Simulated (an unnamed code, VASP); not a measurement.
# AlCu3: VASP beside the unnamed code

```
CELL_PARAMETERS angstrom
3.63738 0.00000 0.00000
0.00000 3.63738 0.00000
0.00000 0.00000 3.63738
ATOMIC_POSITIONS crystal
Al 0.00000 0.00000 0.00000
Cu 0.49313 0.50000 0.00000
Cu 0.50000 0.00000 0.50000
Cu 0.00000 0.50000 0.50000
```

The cell comes from a database or a generator and needn't be the stable form of this composition.

Alike in both runs: task single point; functional PBE; k mesh 6 × 6 × 6; no spin polarisation.

|  | VASP | unnamed code |
| --- | --- | --- |
| version | VASP 6.6.1 | unnamed code |
| potentials or method | VASP PAW PBE potentials, release 64 (Al, Cu) | plane waves, PAW |
| plane-wave cutoff (eV) | 520 | 470 |
| occupations | fermi-dirac, width 0.1 eV | fermi-dirac |
| valence electrons in the cell | 36 | 60 |

|  | VASP | unnamed code | unnamed code less VASP |
| --- | --- | --- | --- |
| rms of the force components (eV/Å) | 0.062 | 0.062 | -0.0002 |

Atom by atom the forces differ by 0.000 eV/Å (rms over components). The two sets of potentials don't hold the same shells in valence.
